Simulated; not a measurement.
Here is a calculation.

File input.yaml:

```yaml
crystal:
  lattice:
    - [1.45, -4.065, 0.0]
    - [1.45, 4.065, 0.0]
    - [0.0, 0.0, 3.17]
  atoms:
    - { symbol: Ga, position: [0.133, 0.867, 0.75] }
    - { symbol: Ga, position: [0.867, 0.133, 0.25] }
hamiltonian:
  xc: pbesol
  pseudopotentials: { kind: paw }
kpoints:
  mp_grid: { grid: [10, 10, 8] }
scf:
  occupations: { method: fermi_dirac, width: 0.05 }
output:
  forces: true
  stress: true
  eigenvalues: true
relax:
  f_tol: 0.01
  max_steps: 40
  cell: { stress_tol: 0.05, p_target: 30.0 }
```

Potentials or basis: built-in PAW.

The run is started by

```bash
$ dft run input.yaml --threads 2 --pin off --max-ram 5632MiB --backend cpu --events-out ev --progress --plain --runs-dir out
```

Task: Estimate the relaxed volume.

Result: 13.75 Å³/atom.

Task: Predict the band gap on the k mesh.

Result: None (metal or under the smearing width).

Task: Predict the space group after relaxing (to 0.05 Å).

Result: Cmcm (No. 63).

Task: Estimate the relaxed cell.

Result: a = 4.080 Å, b = 4.080 Å, c = 2.810 Å, α = 90.00°, β = 90.00°, γ = 143.99°.

Final structure:
```
CELL_PARAMETERS angstrom
1.26091 -3.87985 0.00000
1.26091 3.87985 0.00000
0.00000 0.00000 2.80999
ATOMIC_POSITIONS crystal
Ga 0.13279 0.86721 0.75000
Ga 0.86721 0.13279 0.25000
```

Caveat: the volume moved by over 15 %; the PAW data sets come from PBE, with cores solved anew for the run's functional, which leaves a small shift of forces and pressure.

The PBEsol cell relaxation behind this (2 atoms in its input) took 21 s on 2 threads of AMD EPYC 7R13 (Zen 3), with a peak memory of 0.43 GiB. The host was shared, so the time is rough. The program was a development build.
